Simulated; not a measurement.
**Pd: the effect of functional**

The system is Pd.

```
Pd
1.0
     2.80210    0.00000    0.00000
    -1.40105    2.42669    0.00000
     0.00000    0.00000    4.65955
Pd
2
Direct
  0.33333 0.66667 0.25000
  0.66667 0.33333 0.75000
```

This isn't the form of Pd at room conditions, which is fcc.

The cell isn't the ideal one: volume scaled by 1.02.

Alike in all runs:

```yaml
Program: an electronic-structure code
Task: single point
Potentials_or_basis: all-electron LAPW, scalar-relativistic
Cutoff: 256 eV (chosen from the basis error)
Basis_error_allowed: 0.001 eV/atom
k_mesh: 11 × 11 × 6
Occupations: fermi-dirac, width 0.05 eV
Spin: no spin polarisation
```

```csv
functional,pressure (GPa)
LDA,?
PBEsol,-13.0
r2SCAN,-8.3
```

Q: What does the run with functional LDA give?

A: Pressure -18.2 GPa.

Wall-clock times with 2 atoms in the input: PBEsol single point, 20 s; LDA single point, 20 s; r2SCAN single point, 31 s. They ran on one thread of Intel Xeon at 2.7 GHz. This isn't a like-for-like benchmark. The hosts were shared, and the program was a development build.
